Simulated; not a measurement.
Runs of the program on ZrTiN2. Symmetry: P4/mmm, No. 123, tetragonal system. Conventional cell: a = 3.159 Å, b = 3.159 Å, c = 4.460 Å, α = 90.00°, β = 90.00°, γ = 90.00°. Zr (site symmetry 4/mmm) has 6 N at 2.23 Å as nearest neighbours. Ti (site symmetry 4/mmm) is surrounded by 6 N at 2.23 Å. N (site symmetry 4/mmm) is surrounded by 2 Ti at 2.23 Å and 4 Zr at 2.23 Å. N (site symmetry 4/mmm) has 2 Zr at 2.23 Å and 4 Ti at 2.23 Å as nearest neighbours. The cell comes from a database or a generator and needn't be the stable form of this composition.

| task | level | spin | cutoff (eV) | atoms under strain | points for each segment of the path | gap on the mesh (eV) | pressure (GPa) |
| --- | --- | --- | --- | --- | --- | --- | --- |
| elastic constants | PBEsol | off | 420 | relaxed | - | none | -9.9 |
| band structure | r2SCAN | off | 500 | - | 14 | none | -4.6 |
| band structure | LDA | off | 420 | - | 14 | none | (a) |
| density of states | PBEsol | off | 420 | - | - | none | -9.9 |
| phonons | PBEsol | off | 420 | - | - | none | - |
| band structure | PBEsol | SOC, no magnetisation | 420 | - | 14 | none | -10.0 |

Alike in all rows: potentials or basis built-in PAW; cell as given; k mesh 8 × 8 × 6; smearing fermi-dirac 0.05 eV.

Estimate the missing entries.

(a) -15.3.

Caveats: the PAW data sets come from PBE, with cores solved anew for the run's functional, which leaves a small shift of forces and pressure; the cell is more than 3 GPa from zero pressure, which shifts response properties (some runs); elastic constants of metals need much finer meshes, so these are rough (some runs); the density of states is complete only up to the lowest level of the last band computed (some runs).

A k mesh can miss the band edges, and rows without SOC leave out spin-orbit coupling on Zr.

A gap of «none» marks a metal or a gap under the smearing width.

Run times: 6 timed runs behind this took 3.5 to 49 s of wall time each (median 16 s), on 2 threads of Arm Neoverse V1 or Arm Neoverse V2. Among them: LDA band structure (4 atoms), 5.3 s; r2SCAN band structure (4 atoms), 9.3 s; PBEsol elastic-constant run (4 atoms), 22 s; PBEsol band structure with spin-orbit coupling (4 atoms), 37 s; PBEsol phonon run, 49 s. The times give a sense of scale, and aren't a controlled comparison. The hosts were shared, so the times are rough. The program was a development build.
